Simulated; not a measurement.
**A plane-wave run on ZnPd**

The input, for the program (plane waves, PAW):

```yaml
crystal:
  lattice:
    - [4.14047, 0.0, 0.0]
    - [0.0, 4.14047, 0.0]
    - [0.0, 0.0, 3.379027]
  atoms:
    - { symbol: Zn, position: [0.0, 0.5, 0.5] }
    - { symbol: Zn, position: [0.5, 0.0, 0.5] }
    - { symbol: Pd, position: [0.0, 0.0, 0.0] }
    - { symbol: Pd, position: [0.5, 0.5, 0.0] }
  symmetry: { tolerance: 0.0003 }
kpoints:
  mp_grid: { grid: [7, 7, 8], shift: [0, 0, 0] }
  band_path:
    path:
      - [0.0, 0.0, 0.0]
      - [0.5, 0.5, 0.0]
      - [1.0, 0.0, 0.0]
      - [0.0, 0.0, 0.0]
      - [0.0, 0.0, 0.5]
      - [0.5, 0.5, 0.5]
      - [1.0, 0.0, 0.5]
      - [0.0, 0.0, 0.5]
      - [0.5, 0.5, 0.0]
      - [0.5, 0.5, 0.5]
      - [1.0, 0.0, 0.0]
    npoints: 6
magnetization:
  noncollinear: true
  spin_orbit: true
scf:
  occupations: { method: cold, width: 0.1284 }
  lower_state_search: "off"
  max_iter: 200
hamiltonian:
  pseudopotentials: { kind: paw_fr }
  xc: pbe
basis:
  ecutwfc: 420
  fft_grid_basis: typed
output:
  forces: true
  stress: true
  eigenvalues: true
  bader: true
  populations: true
  elf: true
  write_potential: true
  volumetric_format: npy
  dos:
    e_range: [-12, 8]
    de: 0.05
    projected: { site_lists: { Pd: [Pd], Zn: [Zn] } }
    method: { smearing: { sigma: 0.1, scheme: gaussian } }
checkpoint:
  read: saved_state
```

The run starts from an earlier solution of this cell. The state carries no moments; the state need not be the lowest.

Parts of the output:

```
Pseudopotentials: kind: paw_fr
Pseudopotential: Zn, paw_fr, valence charge 12, recommended cutoff 420 eV (normal), Zn.paw#standard-fr
Pseudopotential: Pd, paw_fr, valence charge 18, recommended cutoff 420 eV (normal), Pd.paw#standard-fr
Functional definition: PBE
  exchange = pbe_x(kappa = kappa, mu = beta*pi^2/3)
  correlation = pbe_c(beta = beta)
Crystal: 4 atoms, lattice volume = 57.928 Å³
Basis set: ecut = 420 eV, 1139 PW (Γ), exchange–correlation on 60×60×48 points (8 copies of the dense FFT grid, shifted against one another)
Bands: 72, of which v1, the nominal top of the filled ones, is band 60 counted from 1 (59 counted from 0)
Symmetry: 32 space group operations + 32 with time reversal
Magnetic group: BNS 123.340 (UNI 1000), of the structure as read, at distance tolerance 1.2e-3 Å
k-points: 50 of 392
Initial density: read from a saved state, or passed on in memory by an earlier SCF of this step, an earlier step, the calling program or the single point that the run made first
Functional: x = pbe(κ = 0.804, μ = 0.2195), c = pbe(β = 0.0667)
Magnetization: |M| = 0.0000 μB,  M = (+0.0000, +0.0000, +0.0000) μB
Absolute magnetization: 0.0000 μB (∫|m|)
  site 0: m = (+0.0000, +0.0000, +0.0000) μB, |m| = 0.0000 μB  (R = 1.10 Å)
  site 1: m = (+0.0000, +0.0000, +0.0000) μB, |m| = 0.0000 μB  (R = 1.10 Å)
  site 2: m = (+0.0000, +0.0000, +0.0000) μB, |m| = 0.0000 μB  (R = 1.10 Å)
  site 3: m = (+0.0000, +0.0000, +0.0000) μB, |m| = 0.0000 μB  (R = 1.10 Å)
Free energy (F): -20590.2762 eV
Harris-Foulkes:  -20590.2762 eV  (|F-HF|=5.54e-9)
Internal energy: -20590.2768 eV  (E = F + TS)
E sigma→0 (E₀):  -20590.2764 eV
Entropy (-TS):   0.0006 eV (0.161 meV/atom)
Fermi energy:    16.1255 eV
--- Per-component energies (eV) ---
  E_band       = -199.6424
  E_kinetic    = 1291.6055
  E_local      = -6672.9629  (includes V_loc(G=0)·N_el)
  E_nonlocal   = 1655.9785
  E_hartree    = 2751.4174
  E_xc         = -613.6012
  E_vxc        = -529.6823  (∫ρ·V_xc dr)
  E_paw        = -11156.6801  (= ΣΔE_a)
  E_vpaw       = -1447.4186  (= ΣTr[D̂ρ^β])
  E_aug_tail   = -0.0003  (compensation charges beyond the density's cutoff)
  E_ewald      = -7846.0336
  E_smearing   = 0.0006  (= −TS)
--- Stress (GPa, compression-positive) ---
       -0.9336       0.0000       0.0000
        0.0000      -0.9336       0.0000
        0.0000       0.0000       0.0818
  P = ⅓ Tr σ = -0.5952 GPa (-5.952 kbar)
--- Löwdin populations: 4 sites ---
  site symbol       q [e]
     0     Zn     11.4755
     1     Zn     11.4755
     2     Pd     17.6369
     3     Pd     17.6369
  spilling = 0.0296 (of n_electrons = 60.0000)
--- Bader charges: 4 sites ---
  site symbol  charge [e]  shift [e]  m_x [muB]  m_y [muB]  m_z [muB]
     0     Zn      0.4355     0.0034     0.0000     0.0000     0.0000
     1     Zn      0.4355     0.0034     0.0000     0.0000     0.0000
     2     Pd     -0.4355     0.0034     0.0000     0.0000     0.0000
     3     Pd     -0.4355     0.0034     0.0000     0.0000     0.0000
```

Origin: a database entry at a rescaled volume.

Run time: the run behind this (4 atoms in its input) needed 64 s of wall time on 2 threads (processor not recorded). The program was a development build.
